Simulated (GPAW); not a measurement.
Runs of GPAW 26.7.0 on PtSe2 (Sudovikovite). Symmetry: P-3m1, No. 164, trigonal system. Conventional cell: a = 3.724 Å, b = 3.724 Å, c = 5.062 Å, α = 90.00°, β = 90.00°, γ = 120.00°. Pt (site symmetry -3m) is surrounded by 6 Se at 2.49 Å. Se (site symmetry 3m) is surrounded by 3 Pt at 2.49 Å. 

| task | level | potentials or basis | cell | k mesh | ranks | optimizer | fmax | max steps | target pressure | gap on the mesh (eV) | pressure (GPa) | relaxed volume (Å³/atom) | largest force (eV/Å) |
| --- | --- | --- | --- | --- | --- | --- | --- | --- | --- | --- | --- | --- | --- |
| relaxation of cell and atoms | PBEsol+D3 | PAW data sets generated in the run's folder for this functional, pw | relaxed | 6 × 6 × 4 | - | BFGS | 0.05 eV/Å | 100 | - | none | 0.1 | (a) | 0.02 |
| relaxation of cell and atoms | LDA | the program's PAW data sets (release 1.2.1) made for this functional, pw | relaxed | 6 × 6 × 4 | - | BFGS | 0.05 eV/Å | 60 | - | none | 0.2 | 19.26 | 0.03 |
| relaxation of cell and atoms | RPBE+D3(BJ) | the program's PAW data sets (release 1.2.1) made for this functional, pw | relaxed | 6 × 6 × 4 | - | LBFGS | 0.02 eV/Å | 100 | - | none | 0.0 | 16.35 | 0.02 |
| relaxation of cell and atoms | rSCAN+D4 | GPAW PAW data sets (gpaw-data 1.2.1), pw | relaxed | 6 × 6 × 4 | - | BFGS | 0.05 eV/Å | 100 | - | none | 0.1 | 20.64 | 0.02 |
| relaxation of cell and atoms | r2SCAN+D4 | GPAW PAW data sets (gpaw-data 1.2.1), pw | relaxed to 2 GPa | 6 × 6 × 4 | - | LBFGS | 0.02 eV/Å | 40 | 2 GPa | none | 2.1 | - | 0.02 |

Alike in all rows: no spin polarisation; cutoff (eV) 600; smearing fermi-dirac 0.05 eV.

Problem. Fill in the values left out.

Solution. (a) 18.82.

Caveats: the real-space grid changes only in steps as the cell moves; pairwise dispersion overbinds metals, which lowers pressure and volume (some runs); the PAW data sets were made with another functional, which shifts forces and pressure a little (some runs); the volume moved by over 15 % at a fixed basis, so the end points are rough (some runs); the volume moved by -19 % from the deposited cell, more than functionals usually miss (some runs).

A k mesh can miss the band edges, and the runs leave out spin-orbit coupling on Pt, Se.

A gap of «none» marks a metal or a gap under the smearing width.

Runs at the PBE level aren't shown here.

Wall-clock times with 3 atoms in the input: LDA cell relaxation, 2.6 min; RPBE+D3(BJ) cell relaxation, 2.7 min; PBEsol+D3 cell relaxation, 3 min; rSCAN+D4 cell relaxation, 4.7 min; r2SCAN+D4 cell relaxation, 21 min. They ran on one thread of AMD EPYC 7B13 (Zen 3). The times give a sense of scale, and aren't a controlled comparison. The hosts were shared, so the times are rough.
